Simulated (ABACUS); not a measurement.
## SiTe2 under changes of volume

One of the cells (29.516 Å³/atom); the others are scaled copies at fixed shape and fractional positions:

```
Te Si
1.0
     3.80047    0.00000    0.00000
    -1.90024    3.29130    0.00000
     0.00000    0.00000    7.07909
Te Si
2 1
Cartesian
  1.9002 1.0971 1.6041
  0.0000 2.1942 5.4750
  0.0000 0.0000 0.0000
```

The cell comes from a database or a generator and needn't be the stable form of this composition.

| Item | Value |
| --- | --- |
| Program | ABACUS 3.10.1 |
| Functional | PBE |
| Potentials or basis | PseudoDojo NC SR 0.4.1 PBE standard |
| Cutoff | 1361 eV |
| Density cutoff | 5442 eV |
| Basis | DZP LCAO (the cutoffs set its grid) |
| k mesh | 8 × 8 × 4 |
| Occupations | fermi-dirac, width 0.05 eV |
| Spin | no spin polarisation |

```tsv
volume (Å³/atom)	energy over the lowest point (meV/atom)	pressure (GPa)	largest force (eV/Å)
27.745	49.43	6.1	1.024
28.336	?	?	?
28.926	15.51	3.2	0.622
29.516	6.16	1.9	0.443
30.107	1.10	0.8	0.278
30.697	0.00	-0.2	0.125
31.287	2.39	-1.1	0.016
```

Q: What does the run at 28.336 Å³/atom give?

A: Energy over the lowest point 29.80 meV/atom; pressure 4.6 GPa; largest force 0.815 eV/Å.

Worked out: A Birch-Murnaghan fit of order 3 (a polynomial in V^(-2/3)) to the other rows has its minimum at 30.58 Å³/atom with B0 = V·E''(V) = 50 GPa and B' = 4.6 at fixed shape and positions, which overstates the stiffness. It gives 29.75 meV/atom at 28.336 Å³/atom, against the run's 29.80, and -dE/dV = 4.6 GPa, against 4.6.

Energies are extrapolated to zero smearing.

Caveats: the atomic orbitals were generated for these runs and aren't a published set; this functional lacks dispersion, which binds the layers, so the pressure and a relaxed spacing across them are unreliable; the basis of atomic orbitals isn't converged, which shifts pressures, moduli and gaps; forces of over 1 eV/Å show positions far from the minimum, so gaps and moduli don't describe the material at rest (some runs).

Timing: 7 timed runs behind this (PBE equation of state; inputs of 3 atoms) took 6.1 to 6.9 s of wall time each (median 6.6 s), on 4 MPI ranks of AMD EPYC 7B13 (Zen 3). Launch command: `OMP_NUM_THREADS=1 mpirun -np 4 abacus > log`. The hosts were shared, so the times are rough.
